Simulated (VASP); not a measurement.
# TiSe2 (P-3m1) in VASP: settings compared

The runs below take TiSe2 through single point, with PBE0, PBE.

The COD entry that gives the cell may itself be a prediction, so a difference from it is no test against experiment.

Everything below comes from runs of VASP 6.6.1. Logs are shortened: lines on timing, memory, paths and dates and some standing lists are left out, and cuts for length are marked.

**1. The structure**

Symmetry: P-3m1, No. 164, trigonal system. The conventional cell has a = 3.536 Å, b = 3.536 Å, c = 6.004 Å, α = 90.00°, β = 90.00°, γ = 120.00°. Se (site symmetry 3m) is surrounded by 3 Ti at 2.55 Å. Ti (site symmetry -3m) has 6 Se at 2.55 Å as nearest neighbours.

**2. Single point, PBE0**

POSCAR reads:

```
TiSe2
1.0
    3.5360000000      0.0000000000      0.0000000000
   -1.7680000000      3.0622658278      0.0000000000
    0.0000000000      0.0000000000      6.0040000000
Se Ti
2 1
Direct
    0.6666666667      0.3333333333      0.7448000000
    0.3333333333      0.6666666667      0.2552000000
    0.0000000000      0.0000000000      0.0000000000
```

INCAR.step1 reads:

```
SYSTEM = TiSe2
ALGO     = Normal         ! electronic algorithm
EDIFF    = 1E-5           ! SCF threshold, eV
ENCUT    = 400            ! plane-wave cutoff, eV
GGA      = PE             ! functional
ISIF     = 2              ! what is computed and relaxed
ISMEAR   = 0              ! smearing method
LASPH    = .TRUE.         ! aspherical terms in the spheres
LCHARG   = .FALSE.        ! write CHGCAR
LREAL    = .FALSE.        ! projectors in reciprocal space
LWAVE    = .TRUE.         ! write WAVECAR
NBANDS   = 20             ! bands
NELM     = 100            ! most SCF steps
NKRED    = 2            
PREC     = Accurate       ! precision mode
SIGMA    = 0.01           ! smearing width, eV
```

INCAR.step2 reads:

```
SYSTEM = TiSe2
AEXX     = 0.25           ! exact-exchange fraction
ALGO     = Normal         ! electronic algorithm
EDIFF    = 1E-6           ! SCF threshold, eV
ENCUT    = 400            ! plane-wave cutoff, eV
GGA      = PE             ! functional
ISIF     = 2              ! what is computed and relaxed
ISMEAR   = 0              ! smearing method
ISTART   = 1            
LASPH    = .TRUE.         ! aspherical terms in the spheres
LCHARG   = .FALSE.        ! write CHGCAR
LHFCALC  = .TRUE.         ! exact exchange
LREAL    = .FALSE.        ! projectors in reciprocal space
LWAVE    = .FALSE.        ! write WAVECAR
NBANDS   = 20             ! bands
NELM     = 100            ! most SCF steps
NKRED    = 2            
PREC     = Accurate       ! precision mode
PRECFOCK = Fast         
SIGMA    = 0.01           ! smearing width, eV
```

KPOINTS reads:

```
k-points
0
G
  4 4 2
  0 0 0
```

Potentials or basis: VASP PAW PBE potentials, release 64 (Se, Ti_sv).

Command:

```bash
> cat potpaw_PBE.64/Se/POTCAR potpaw_PBE.64/Ti_sv/POTCAR > POTCAR
> cp INCAR.step1 INCAR
> mpirun -np 1 vasp_std > vasp.out
> cp INCAR.step2 INCAR
> mpirun -np 1 vasp_std > vasp.out
```

OUTCAR:

```text
SYSTEM = TiSe2
   AEXX = 0.25
   EDIFF = 1E-6
   ENCUT = 400
   GGA = PE
   ISIF = 2
   ISMEAR = 0
   ISTART = 1
   LASPH = .TRUE.
   LHFCALC = .TRUE.
   LREAL = .FALSE.
   NELM = 100
   NKRED = 2
   PREC = Accurate
   PRECFOCK = Fast

 Found      8 irreducible k-points:

 Following reciprocal coordinates:
            Coordinates               Weight
  0.000000  0.000000  0.000000      1.000000
  0.250000 -0.000000  0.000000      6.000000
  0.500000 -0.000000  0.000000      3.000000
  0.250000  0.250000  0.000000      6.000000
  0.000000  0.000000  0.500000      1.000000
  0.250000 -0.000000  0.500000      6.000000
   k-points           NKPTS =      8   k-points in BZ     NKDIM =     32   number of bands    NBANDS=     20
   number of dos      NEDOS =    301   number of ions     NIONS =      3
   total plane-waves  NPLWV =  23040
   dimension x,y,z NGX =    24 NGY =   24 NGZ =   40
   dimension x,y,z NGXF=    48 NGYF=   48 NGZF=   80
   ions per type =               2   1
   NGX,Y,Z   is equivalent  to a cutoff of  11.28, 11.28, 11.08 a.u.
   NGXF,Y,Z  is equivalent  to a cutoff of  22.57, 22.57, 22.15 a.u.
 SYSTEM =  TiSe2
   PREC   = accura    normal or accurate (medium, high low for compatibility)
   ISTART =      1    job   : 0-new  1-cont  2-samecut
   ICHARG =      0    charge: 1-file 2-atom 10-const
   ISPIN  =      1    spin polarized calculation?
   LNONCOLLINEAR =      F non collinear calculations
   LSORBIT =      F    spin-orbit coupling
   LASPH  =      T    aspherical Exc in radial PAW
   ENCUT  =  400.0 eV  29.40 Ry    5.42 a.u.   5.77  5.77  9.79*2*pi/ulx,y,z
   NELM   =    100;   NELMIN=  2; NELMDL=  0     # of ELM steps
   EDIFF  = 0.1E-05   stopping-criterion for ELM
   LREAL  =      F    real-space projection
   EDIFFG = 0.1E-04   stopping-criterion for IOM
   NSW    =      0    number of steps for IOM
   IBRION =     -1    ionic relax: 0-MD 1-quasi-New 2-CG
   NFREE  =      0    steps in history (QN), initial steepest desc. (CG)
   ISIF   =      2    stress and relaxation
   ISYM   =      3    0-nonsym 1-usesym 2-fastsym
   POTIM  = 0.5000    time-step for ionic-motion
   TEBEG  =    0.0;   TEEND  =   0.0 temperature during run
   PSTRESS=    0.0 pullay stress
   NELECT =      24.0000    total number of electrons
   NUPDOWN=      -1.0000    fix difference up-down
   EMIN   =  10.00;   EMAX   =-10.00  energy-range for DOS
   EFERMI =   0.00;   METHOD = LEGACY
   ISMEAR =     0;   SIGMA  =   0.01  broadening in eV -4-tet -1-fermi 0-gaus
   EFERMI_NEDOS =   21; number of points for ismear=-14 and -15
   IALGO  =     38    algorithm
   IMIX   =      1    mixing-type and parameters
     AMIX     =   0.40;   BMIX     =  1.00
     AMIX_MAG =   1.60;   BMIX_MAG =  1.00
  volume/ion in A,a.u.               =      21.67       146.24
  Fermi-wavevector in a.u.,A,eV,Ry     =   1.174393  2.219280 18.765127  1.379198
  Thomas-Fermi vector in A             =   2.310790
   LORBIT       =      0    0 simple, 1 ext, 2 COOP (PROOUT), +10 PAW based schemes
   GGA     = PE    functional components
   LHFCALC =     T    Hartree Fock is set to
   PRECFOCK=fast      Normal, Fast or Accurate (Low or Medium for compatibility)
   ENCUT4O =  -1.0   cutoff for four orbital integrals eV
   NKREDX  =     2    reduce k-point grid by
   NKREDY  =     2    reduce k-point grid by
   NKREDZ  =     2    reduce k-point grid by
   AEXX    =    0.2500 exact exchange contribution
   HFSCREEN=    0.0000 screening length (either q_TF or 0.3 A-1)
   HFSCREENC=   0.0000 screening length for correlation (either q_TF or 0.3 A-1)
   ENCUTFOCK=  -1.0 apply spherical cutoff to Coloumb kernel
   IVDW    =     0    specifies the selected vdW correction
   LEPSILON=     F    determine dielectric tensor
   LRPA    =     F    only Hartree local field effects (RPA)
 non-spin polarized calculation
 Gauss-broadening in eV      SIGMA  =   0.01
  energy-cutoff  :      400.00
  volume of cell :       65.01
 maximum number of plane-waves:      1188
 NGX is ok and might be reduce to    24
  NGX = 14; NGY = 14; NGZ = 24

 number of electron      24.0000011 magnetization

 Free energy of the ion-electron system (eV)
  ---------------------------------------------------
  ext. energy  EPLUGINS =         0.00000000
  ---------------------------------------------------
  free energy    TOTEN  =       -24.88519399 eV

  energy without entropy =      -24.88471193  energy(sigma->0) =      -24.88495296

 E-fermi :   4.6841     XC(G=0):  -7.9174

 val. band max:        4.6810361703   @ k =   0.5000  -0.0000   0.0000
 cond. band min:       5.5936471389   @ k =   0.0000   0.0000   0.5000
 fundamental gap:      0.9126109686
 Fermi energy:         4.6840818723

 k-point     1 :       0.0000    0.0000    0.0000
  band No.  band energies     occupation
      1     -58.3168      2.00000
      2     -32.9406      2.00000
      3     -32.9235      2.00000
      4     -32.9235      2.00000
      5     -11.3316      2.00000
      6      -9.6595      2.00000
[... 12 lines left out ...]
     19      11.6421      0.00000
     20      15.1672      0.00000

 k-point     2 :       0.2500   -0.0000    0.0000
  band No.  band energies     occupation
      1     -58.2557      2.00000
      2     -32.8960      2.00000
      3     -32.8720      2.00000
      4     -32.7772      2.00000
      5     -10.8022      2.00000
      6      -9.6644      2.00000
[... 12 lines left out ...]
     19      13.4874      0.00000
     20      14.2325      0.00000

 k-point     3 :       0.5000   -0.0000    0.0000
  band No.  band energies     occupation
      1     -58.3074      2.00000
      2     -33.0455      2.00000
      3     -32.9539      2.00000
      4     -32.9199      2.00000
      5      -9.4927      2.00000
      6      -9.4499      2.00000
[... 12 lines left out ...]
     19      12.6826      0.00000
     20      13.2838      0.00000

 k-point     4 :       0.2500    0.2500    0.0000
  band No.  band energies     occupation
      1     -58.2509      2.00000
      2     -32.9750      2.00000
      3     -32.8629      2.00000
      4     -32.7695      2.00000
      5      -9.8739      2.00000
      6      -9.4904      2.00000
[... 12 lines left out ...]
     19      14.4971      0.00000
     20      14.9181      0.00000

 k-point     5 :       0.0000    0.0000    0.5000
  band No.  band energies     occupation
      1     -58.3604      2.00000
      2     -33.0546      2.00000
      3     -32.9642      2.00000
      4     -32.9642      2.00000
      5     -10.9932      2.00000
      6     -10.4310      2.00000
[... 12 lines left out ...]
     19      13.3894      0.00000
     20      15.1071      0.00000

 k-point     6 :       0.2500   -0.0000    0.5000
  band No.  band energies     occupation
      1     -58.2612      2.00000
      2     -32.8715      2.00000
      3     -32.8672      2.00000
      4     -32.8223      2.00000
      5     -10.4235      2.00000
      6     -10.1451      2.00000
[... 12 lines left out ...]
     19      13.1224      0.00000
     20      14.4854      0.00000

 [... further k-points ...]
[... 5 lines left out ...]
  --------------------------------------------------------------------------------------
  -------------------------------------------------------------------------------------
  Total       -1.4573569     -1.4573569     -0.1814257     -0.0000000     -0.0000000      0.0000000
  in kB      -35.9153981    -35.9153981     -4.4710914     -0.0000000     -0.0000000      0.0000000
  external PRESSURE =     -25.4339626 kB  Pullay stress =       0.0000000 kB

 VOLUME and BASIS-vectors are now :
 -----------------------------------------------------------------------------
  energy-cutoff  :      400.00
  volume of cell :       65.01
      direct lattice vectors                 reciprocal lattice vectors
     3.536000000  0.000000000  0.000000000     0.282805430  0.163277791  0.000000000
    -1.768000000  3.062265828  0.000000000     0.000000000  0.326555582  0.000000000
     0.000000000  0.000000000  6.004000000     0.000000000  0.000000000  0.166555630

 POSITION                                       TOTAL-FORCE (eV/Angst)
 -----------------------------------------------------------------------------------
      1.76800      1.02076      4.47178        -0.000000     -0.000000     -0.001104
     -0.00000      2.04151      1.53222         0.000000      0.000000      0.001104
      0.00000      0.00000      0.00000         0.000000      0.000000      0.000000
 -----------------------------------------------------------------------------------
    total drift:                               -0.000000     -0.000000      0.000001

  FREE ENERGIE OF THE ION-ELECTRON SYSTEM (eV)
  ---------------------------------------------------
  free  energy   TOTEN  =       -24.8851939949 eV

  energy  without entropy=      -24.8847119252  energy(sigma->0) =      -24.88495296
```

Run time: 38 s. Hardware: 1 thread of Intel Xeon Platinum 8488C (Sapphire Rapids), shared host; peak memory 0.16 GiB.

These settings aren't checked as converged: the numbers below hold their error.

What came out:

```yaml
Free_energy: -24.8852 eV
Pressure: -2.5 GPa
Band_gap_on_the_k_mesh: none (metal or under the smearing width)
```

Caveat: the k mesh is coarse (spacing up to 0.52 Å⁻¹), so the values aren't converged, least of all with exact exchange; the PAW data sets were made with another functional, which shifts forces and pressure a little; this functional lacks dispersion, which binds the layers, so the pressure and a relaxed spacing across them are unreliable.

**3. Single point, PBE**

INCAR reads:

```
  PREC = Accurate
  ENCUT = 520
  EDIFF = 1E-6
  ISMEAR = 0
  SIGMA = 0.028999999999999998
  LREAL = False
  LASPH = True
  NELM = 100
  ALGO = Fast
  ISIF = 2
  LWAVE = False
  LCHARG = False
  GGA = PE
```

KPOINTS reads:

```
Automatic mesh
0
Gamma
  9 9 5
```

POSCAR is that of step 2.

Potentials or basis: VASP PAW PBE potentials, release 64 (Se, Ti_sv).

Command:

```bash
> cat potpaw_PBE.64/Se/POTCAR potpaw_PBE.64/Ti_sv/POTCAR > POTCAR
> mpirun -np 1 vasp_std > vasp.out
```

Run time: 64 s. Hardware: 1 thread of Intel Xeon 6975P-C (Granite Rapids), shared host; peak memory 0.21 GiB.

The run converged. Its results:

```
Free energy            : -18.1787 eV
Pressure               : 1.5 GPa
Largest force          : 0.091 eV/Å
Band gap on the k mesh : none (metal or under the smearing width)
```

Forces in eV/Å, atoms in the order of the input:
```
Se   0.000  0.000 -0.091
Se   0.000  0.000  0.091
Ti   0.000  0.000  0.000
```

Stress tensor (GPa, compression positive):
```
1.15 0.00 0.00
0.00 1.15 0.00
0.00 0.00 2.33
```

Levels at points of the mesh, in eV from the Fermi level:
```tsv
k point	band 8	band 9	band 10	band 11	band 12	band 13	band 14	band 15	band 16
(0.00, 0.00, 0.00)	-2.34	-2.34	0.15	0.43	0.43	0.44	0.44	0.62	3.28
```

Caveat: this functional lacks dispersion, which binds the layers, so the pressure and a relaxed spacing across them are unreliable.

**4. The reference run**

An earlier run on the cell as given: functional PBE; potentials or basis VASP PAW PBE potentials, release 64 (Se, Ti_sv); cutoff 520 eV; k mesh 9 × 9 × 5; occupations fermi-dirac, width 0.05 eV; no spin polarisation.

- Pressure: 1.6 GPa
- Largest force: 0.089 eV/Å
- Band gap on the k mesh: none (metal or under the smearing width)
